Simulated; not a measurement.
## Energy, volume and coordination in AlNi

Computed with DFT PBE, scalar-relativistic, plane waves, PAW. Settings: cutoff 420 eV, Γ-centred meshes spaced at most about 0.3 Å⁻¹, and about 0.25 Å⁻¹ or finer for metals (2π included), Gaussian smearing. No spin polarisation.

All energies are static (0 K, no zero-point motion). Rows are sorted by volume; energies count from the lowest form computed. Coordination counts all near atoms (those within 1.25 times the shortest distance at each site; a plus sign parts nearer from farther groups; a slash parts the counts of unlike sites). The table shows 5 of 6 forms computed.

```
row                          form                               source  atoms     coordination  V (Å³/atom)  gap on mesh (eV)  ΔE (meV/atom)
  1  caesium chloride type, Pm-3m                                  COD      2   Al 8+6, Ni 8+6         12.1                 0              0
  2                         P-6m2                             invented      2   Al 6+6, Ni 6+6         12.6                 0            187
  3                      P6_3/mmc                             invented      4     Al 12, Ni 12         12.6                 0            228
  4        CuPt (L1_1) type, R-3m  Materials Project, symmetry changed      2     Al 12, Ni 12         12.6                 0            241
  5             CoSn type, P6/mmm                             invented      6  Al 10, Ni 6/6+3         15.1                 0              ?
```

The cell of row 5:

```
Al Ni
1.0
     5.17097    0.00000    0.00000
    -2.58548    4.47819    0.00000
     0.00000    0.00000    3.90437
Al Ni
3 3
Direct
  0.50000 0.00000 0.00000
  0.50000 0.50000 0.00000
  0.00000 0.50000 0.00000
  0.00000 0.00000 0.00000
  0.33333 0.66667 0.50000
  0.66667 0.33333 0.50000
```

Task: Estimate the missing energy, and say where the row ranks.

Result: 0.67 eV/atom, which puts it above row 4, the highest in the table. Counting all near atoms, row 5 has Al 10, Ni 6/6+3 and the lowest form (row 1) has Al 8+6, Ni 8+6.

The lowest form is a structure that the Crystallography Open Database (COD) lists.

A magnetic state wasn't ruled out in cells without spin, among them Pm-3m, P6_3/mmc, R-3m, P6/mmm. Cells relaxed within their symmetry can be saddle points. Some structure types and database cells were kept out of the candidates from the start, so a known form may be missing.
